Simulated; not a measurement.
**ScAg: a single-point run**

The task is a single-point run on ScAg. The structure is shown as the input types it.

Method: DFT, PBEsol, all-electron PAW with datasets made for the crystal, scalar-relativistic.

1 further run of the same task is left out (it didn't finish).

### 1 The system as given

It takes space group R3m (No. 160, trigonal). The conventional cell has a = 4.838 Å, b = 4.838 Å, c = 5.926 Å, α = 90.00°, β = 90.00°, γ = 120.00°. Around Sc (site symmetry 3m) lie 8 Ag at 2.76 to 3.16 Å. Ag (site symmetry 3m) is surrounded by 8 Sc at 2.76 to 3.16 Å.

Coordinates:

```xyz
2
Lattice="3.4211 0.0000 0.0000 0.0000 3.4211 0.0000 0.0000 0.0000 3.4211" Properties=species:S:1:pos:R:3 pbc="T T T"
Sc    1.8260    1.8260    1.8260
Ag    0.0000    0.0000    0.0000
```

### 2 Input and run

Contents of input.yaml:

```yaml
crystal:
  lattice:
    - [3.42110253, 0.0, 0.0]
    - [0.0, 3.42110253, 0.0]
    - [0.0, 0.0, 3.42110253]
  atoms:
    - { symbol: Sc, position: [0.5337522769, 0.5337522769, 0.5337522769] }
    - { symbol: Ag, position: [0.0, 0.0, 0.0] }
kpoints:
  mp_grid: { grid: [10, 10, 10] }
scf:
  occupations: { method: gaussian, width: 1.0 }
  max_iter: 75
hamiltonian:
  xc: pbesol
  pseudopotentials: { kind: all_electron, datasets: crystal }
output:
  forces: true
  stress: true
  eigenvalues: true
  efg: { contact_densities: true }
```

The run is started by

```bash
$ dft run input.yaml --threads 1 --pin off --max-ram 2048MiB --backend cpu --events-out ev --progress --plain --runs-dir out
```

Q: Will this input give a usable result? If not, why, and what should change?

The program finished normally, with warnings (crystal datasets made, gradients without spin orbit). That alone doesn't make the input a sound one.

In the input, scf.occupations.method is gaussian; scf.occupations.width is 1.0. Occupations are smeared over electronvolts, wider than many features of the bands.

Run again and compare: set scf.occupations.method to fermi_dirac and scf.occupations.width to 0.05.

Time and hardware: of two timed runs behind this (inputs of 2 atoms), the shorter took 38 s of wall time and the longer 42 s, on one thread (processor not recorded). The program was a development build.
